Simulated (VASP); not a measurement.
# AlP (F-43m) in VASP: further runs

One crystal, AlP, is run at these levels: PBE; tasks: G0W0 quasiparticle levels.

Program: VASP 6.6.1. These are calculated values, not measurements. Logs are shortened: lines on timing, memory, paths and dates and some standing lists are left out, and cuts for length are marked.

## 1. The crystal as given

It takes space group F-43m (No. 216, cubic). The conventional cell has a = 5.451 Å, b = 5.451 Å, c = 5.451 Å, α = 90.00°, β = 90.00°, γ = 90.00°. Around P (site symmetry -43m) lie 4 Al at 2.36 Å. Around Al (site symmetry -43m) lie 4 P at 2.36 Å.

## 2. G0W0 quasiparticle levels, PBE

POSCAR

```
AlP
1.0
    0.0000000000      2.7255000000      2.7255000000
    2.7255000000      0.0000000000      2.7255000000
    2.7255000000      2.7255000000      0.0000000000
P Al
1 1
Direct
    0.7500000000      0.7500000000      0.7500000000
    0.0000000000      0.0000000000      0.0000000000
```

INCAR.step1

```
PREC = Accurate
ENCUT = 450
EDIFF = 1E-8
ISMEAR = 0
SIGMA = 0.01
LREAL = False
LASPH = True
NELM = 60
ALGO = Normal
LWAVE = True
LCHARG = False
GGA = PE
```

INCAR.step2

```
PREC = Accurate
ENCUT = 450
EDIFF = 1E-8
ISMEAR = 0
SIGMA = 0.01
LREAL = False
LASPH = True
NELM = 1
ALGO = Exact
LWAVE = True
LCHARG = False
GGA = PE
NBANDS = 52
LOPTICS = True
ISTART = 1
```

INCAR.step3

```
PREC = Accurate
ENCUT = 450
EDIFF = 1E-8
ISMEAR = 0
SIGMA = 0.01
LREAL = False
LASPH = True
ALGO = EVGW0
LWAVE = False
LCHARG = False
GGA = PE
NELMGW = 1
NBANDS = 52
ENCUTGW = 150
NOMEGA = 48
PRECFOCK = Fast
ISTART = 1
NBANDSGW = 12
```

KPOINTS

```
Automatic mesh
0
Gamma
  5 5 5
```

Potentials or basis: VASP PAW PBE potentials, release 64 (P_GW, Al_GW).

On the command line:

```console
cat potpaw_PBE.64/P_GW/POTCAR potpaw_PBE.64/Al_GW/POTCAR > POTCAR
cp INCAR.step1 INCAR
mpirun -np 1 vasp_std > vasp.out
cp INCAR.step2 INCAR
mpirun -np 1 vasp_std > vasp.out
cp INCAR.step3 INCAR
mpirun -np 1 vasp_std > vasp.out
```

OUTCAR:

```text
PREC = Accurate
   ENCUT = 450
   EDIFF = 1E-8
   ISMEAR = 0
   LREAL = False
   LASPH = True
   GGA = PE
   NELMGW = 1
   ENCUTGW = 150
   PRECFOCK = Fast
   ISTART = 1

 Found     10 irreducible k-points:

 Following reciprocal coordinates:
            Coordinates               Weight
  0.000000  0.000000  0.000000      1.000000
  0.200000  0.000000  0.000000      8.000000
  0.400000  0.000000  0.000000      8.000000
  0.200000  0.200000  0.000000      6.000000
  0.400000  0.200000  0.000000     24.000000
 -0.400000  0.200000  0.000000     24.000000
   k-points           NKPTS =     10   k-points in BZ     NKDIM =    125   number of bands    NBANDS=     52
   number of dos      NEDOS =    301   number of ions     NIONS =      2
   total plane-waves  NPLWV =  21952
   dimension x,y,z NGX =    28 NGY =   28 NGZ =   28
   dimension x,y,z NGXF=    56 NGYF=   56 NGZF=   56
   ions per type =               1   1
   NGX,Y,Z   is equivalent  to a cutoff of  12.08, 12.08, 12.08 a.u.
   NGXF,Y,Z  is equivalent  to a cutoff of  24.15, 24.15, 24.15 a.u.
 SYSTEM =  unknown system
   PREC   = accura    normal or accurate (medium, high low for compatibility)
   ISTART =      1    job   : 0-new  1-cont  2-samecut
   ICHARG =      0    charge: 1-file 2-atom 10-const
   ISPIN  =      1    spin polarized calculation?
   LNONCOLLINEAR =      F non collinear calculations
   LSORBIT =      F    spin-orbit coupling
   LASPH  =      T    aspherical Exc in radial PAW
   ENCUT  =  450.0 eV  33.07 Ry    5.75 a.u.   6.67  6.67  6.67*2*pi/ulx,y,z
   NELM   =     60;   NELMIN=  2; NELMDL=  0     # of ELM steps
   EDIFF  = 0.1E-07   stopping-criterion for ELM
   LREAL  =      F    real-space projection
   EDIFFG = 0.1E-06   stopping-criterion for IOM
   NSW    =      0    number of steps for IOM
   IBRION =     -1    ionic relax: 0-MD 1-quasi-New 2-CG
   NFREE  =      0    steps in history (QN), initial steepest desc. (CG)
   ISIF   =      0    stress and relaxation
   ISYM   =      3    0-nonsym 1-usesym 2-fastsym
   POTIM  = 0.5000    time-step for ionic-motion
   TEBEG  =    0.0;   TEEND  =   0.0 temperature during run
   PSTRESS=    0.0 pullay stress
   NELECT =       8.0000    total number of electrons
   NUPDOWN=      -1.0000    fix difference up-down
   EMIN   =  10.00;   EMAX   =-10.00  energy-range for DOS
   EFERMI =   0.00;   METHOD = LEGACY
   ISMEAR =     0;   SIGMA  =   0.01  broadening in eV -4-tet -1-fermi 0-gaus
   EFERMI_NEDOS =   21; number of points for ismear=-14 and -15
   IALGO  =     38    algorithm
   IMIX   =      4    mixing-type and parameters
     AMIX     =   0.40;   BMIX     =  1.00
     AMIX_MAG =   1.60;   BMIX_MAG =  1.00
  volume/ion in A,a.u.               =      20.25       136.63
  Fermi-wavevector in a.u.,A,eV,Ry     =   0.953488  1.801831 12.369596  0.909140
  Thomas-Fermi vector in A             =   2.082148
   LORBIT       =      0    0 simple, 1 ext, 2 COOP (PROOUT), +10 PAW based schemes
   GGA     = PE    functional components
   LHFCALC =     T    Hartree Fock is set to
   PRECFOCK=fast      Normal, Fast or Accurate (Low or Medium for compatibility)
   ENCUT4O =  -1.0   cutoff for four orbital integrals eV
   NKREDX  =     1    reduce k-point grid by
   NKREDY  =     1    reduce k-point grid by
   NKREDZ  =     1    reduce k-point grid by
   AEXX    =    1.0000 exact exchange contribution
   HFSCREEN=    0.0000 screening length (either q_TF or 0.3 A-1)
   HFSCREENC=   0.0000 screening length for correlation (either q_TF or 0.3 A-1)
   ENCUTFOCK=  -1.0 apply spherical cutoff to Coloumb kernel
   IVDW    =     0    specifies the selected vdW correction
   LEPSILON=     F    determine dielectric tensor
   LRPA    =     F    only Hartree local field effects (RPA)
   LRPAFORCE           =     F    calculate RPA forces
   ENCUTGW             = 150.0    cutoff for response function in eV
   ENCUTGWSOFT         = 120.0    soft cutoff for Coulomb kernel in GW response function in eV
   ENCUTLF             =  -1.0    cutoff for local field effects
   NELMGW              =     1    number of iterations in solving QP/BSE equation
   NELMHF              =     1    number of iterations in the inner HF iteration
   NKREDLFX            =     1    NKREDLFY  =   1   NKREDLFZ  =   1
 non-spin polarized calculation
 Gauss-broadening in eV      SIGMA  =   0.01
  energy-cutoff  :      450.00
  volume of cell :       40.49
 maximum number of plane-waves:       893
  NGX = 16; NGY = 16; NGZ = 16
   NGX = 13   NGY = 13   NGZ = 13
 maximum number of plane-waves:       171

 QP shifts <psi_nk| G(iteration)W_0 |psi_nk>: iteration 1
 for sc-GW calculations column KS-energies equals QP-energies in previous step
 and V_xc(KS)=  KS-energies - (<T + V_ion + V_H > + <T+V_H+V_ion>^1  + <V_x>^1)

 k-point   1 :       0.0000    0.0000    0.0000
  band No.  KS-energies  QP-energies   sigma(KS)   V_xc(KS)     V^pw_x(r,r')   Z            occupation Imag(sigma)

      1      -7.6183      -8.0406     -11.7278     -11.0822     -18.4341       0.6541       2.0000       1.2623
      2       3.9200       3.5101     -12.5123     -11.9730     -14.0417       0.7601       2.0000       0.0564
      3       3.9200       3.5101     -12.5123     -11.9730     -14.0417       0.7601       2.0000       0.0564
      4       3.9200       3.5101     -12.5123     -11.9730     -14.0417       0.7601       2.0000       0.0564
      5       7.2601       7.7396      -9.5273     -10.1508      -5.5839       0.7692       0.0000      -0.0856
      6       8.4772       9.0110      -8.9702      -9.6721      -4.9030       0.7605       0.0000      -0.0941
      7       8.4772       9.0110      -8.9702      -9.6721      -4.9030       0.7605       0.0000      -0.0941
      8       8.4772       9.0110      -8.9702      -9.6721      -4.9030       0.7605       0.0000      -0.0941
      9      12.7309      13.3537      -9.1111      -9.9491      -4.1786       0.7433       0.0000      -0.2086
     10      12.7309      13.3537      -9.1111      -9.9491      -4.1786       0.7433       0.0000      -0.2086
     11      14.2424      14.3789      -7.6329      -7.8142      -2.3120       0.7529       0.0000      -0.3521
     12      16.2018      16.3685      -7.8282      -8.0511      -2.1150       0.7481       0.0000      -0.6068

 k-point   2 :       0.2000    0.0000    0.0000
  band No.  KS-energies  QP-energies   sigma(KS)   V_xc(KS)     V^pw_x(r,r')   Z            occupation Imag(sigma)

      1      -7.1842      -7.5980     -11.8263     -11.2037     -18.3784       0.6645       2.0000       1.1948
      2       1.5124       1.0030     -11.7117     -11.0208     -13.9326       0.7374       2.0000       0.0922
      3       3.5949       3.1659     -12.3663     -11.8000     -13.9718       0.7577       2.0000       0.0582
      4       3.5949       3.1659     -12.3663     -11.8000     -13.9718       0.7577       2.0000       0.0582
      5       7.4481       7.9334      -9.1208      -9.7517      -5.2326       0.7694       0.0000      -0.0839
      6       9.0083       9.5480      -9.0458      -9.7593      -4.8187       0.7565       0.0000      -0.1038
      7       9.0083       9.5480      -9.0458      -9.7593      -4.8187       0.7565       0.0000      -0.1038
      8      10.1161      10.6214      -9.7574     -10.4339      -5.2775       0.7469       0.0000      -0.1337
      9      12.0669      12.5792      -8.7819      -9.4663      -3.9403       0.7486       0.0000      -0.2007
     10      12.0669      12.5792      -8.7819      -9.4663      -3.9403       0.7486       0.0000      -0.2007
     11      14.5944      14.6617      -7.5297      -7.6188      -2.1017       0.7556       0.0000      -0.4170
     12      16.6537      16.8962      -8.0529      -8.3748      -2.3451       0.7532       0.0000      -0.5647

 k-point   3 :       0.4000    0.0000    0.0000
  band No.  KS-energies  QP-energies   sigma(KS)   V_xc(KS)     V^pw_x(r,r')   Z            occupation Imag(sigma)

      1      -6.1789      -6.5579     -12.1861     -11.6338     -18.3968       0.6862       2.0000       1.0405
      2      -1.1624      -1.7384     -11.0518     -10.2275     -14.4972       0.6988       2.0000       0.2294
      3       3.2075       2.7490     -12.2886     -11.6798     -14.0407       0.7531       2.0000       0.0633
      4       3.2075       2.7490     -12.2886     -11.6798     -14.0407       0.7531       2.0000       0.0633
      5       6.8334       7.2968      -9.0764      -9.6747      -5.3562       0.7744       0.0000      -0.0774
      6       8.8255       9.3220      -8.7107      -9.3617      -4.5302       0.7628       0.0000      -0.1009
      7       8.8255       9.3220      -8.7107      -9.3617      -4.5302       0.7628       0.0000      -0.1009
      8      12.1688      12.3595      -8.3812      -8.6391      -3.1952       0.7394       0.0000      -0.2566
      9      14.0158      14.5407      -9.2396      -9.9518      -3.8266       0.7369       0.0000      -0.3586
     10      14.0158      14.5407      -9.2396      -9.9518      -3.8266       0.7369       0.0000      -0.3586
     11      14.8732      15.1985      -8.7746      -9.2112      -3.2577       0.7450       0.0000      -0.4073
     12      18.2467      18.7206      -9.3540      -9.9950      -3.0148       0.7392       0.0000      -0.8292
[... 17 lines left out ...]
 k-point   5 :       0.4000    0.2000    0.0000
  band No.  KS-energies  QP-energies   sigma(KS)   V_xc(KS)     V^pw_x(r,r')   Z            occupation Imag(sigma)

      1      -6.1813      -6.5620     -12.1403     -11.5840     -18.3461       0.6844       2.0000       1.0343
      2      -0.3564      -0.9051     -11.4199     -10.6464     -14.5077       0.7093       2.0000       0.1711
      3       2.0558       1.5513     -11.6559     -10.9789     -13.6360       0.7453       2.0000       0.0769
      4       2.5345       2.0311     -11.9631     -11.2891     -13.8992       0.7468       2.0000       0.0709
      5       7.0344       7.4057      -8.5620      -9.0413      -4.8039       0.7747       0.0000      -0.0803
      6       8.9113       9.3754      -9.0758      -9.6862      -4.9056       0.7602       0.0000      -0.1040
      7      10.0827      10.5977      -9.2707      -9.9578      -4.7673       0.7496       0.0000      -0.1311
      8      10.6294      11.1737      -9.1985      -9.9278      -4.5478       0.7463       0.0000      -0.1520
      9      14.2412      14.6780      -9.4483     -10.0433      -3.8448       0.7340       0.0000      -0.3948
     10      15.0706      15.6606      -9.4689     -10.2670      -3.8734       0.7392       0.0000      -0.4507
     11      16.2619      16.5865      -8.4943      -8.9285      -2.7490       0.7478       0.0000      -0.5522
     12      17.8541      18.3331      -9.3193      -9.9713      -3.0088       0.7346       0.0000      -0.7868

 k-point   6 :      -0.4000    0.2000    0.0000
  band No.  KS-energies  QP-energies   sigma(KS)   V_xc(KS)     V^pw_x(r,r')   Z            occupation Imag(sigma)

      1      -5.6824      -6.0352     -12.4149     -11.9050     -18.4643       0.6919       2.0000       0.9535
      2      -1.2659      -1.8398     -11.0088     -10.1865     -14.4921       0.6979       2.0000       0.2359
      3       1.3293       0.7897     -11.4428     -10.7085     -13.7055       0.7349       2.0000       0.0944
      4       2.7666       2.2791     -12.0812     -11.4319     -13.9463       0.7508       2.0000       0.0680
      5       7.2634       7.6644      -8.5971      -9.1157      -4.7644       0.7733       0.0000      -0.0826
      6       9.4011       9.8769      -9.3492      -9.9783      -5.0966       0.7563       0.0000      -0.1110
      7      10.0208      10.5297      -8.9229      -9.6010      -4.4013       0.7506       0.0000      -0.1334
      8      11.9901      12.5167      -9.6179     -10.3354      -4.5744       0.7340       0.0000      -0.2192
      9      13.5210      14.0380      -9.1972      -9.8982      -3.8800       0.7374       0.0000      -0.3185
     10      13.8087      14.1725      -8.7966      -9.2939      -3.1693       0.7316       0.0000      -0.3704
     11      16.5316      16.7731      -8.1450      -8.4643      -2.5301       0.7565       0.0000      -0.5556
     12      18.7700      19.3372      -9.8405     -10.6155      -3.4521       0.7318       0.0000      -0.8275

 [... further k-points ...]
```

Wall time 88 s (1 thread of Intel Xeon Platinum 8259CL at 2.50GHz (Skylake/Cascade Lake), shared host); peak memory 0.33 GiB.

These settings aren't checked as converged: the numbers below hold their error.

What came out:

| Quantity | Value |
| --- | --- |
| Band gap on the k mesh, mean-field level | 1.81 eV, indirect (least direct gap 3.34 eV) |
| Quasiparticle gap | 2.48 eV |
| Least direct quasiparticle gap | 4.23 eV |

Caveat: bands, screening cutoff and mesh are small and nothing is extrapolated, so the quasiparticle values aren't converged; an odd mesh through Γ misses points on the zone boundary, where band edges often lie.

(Part 1 of 2 ends here.)
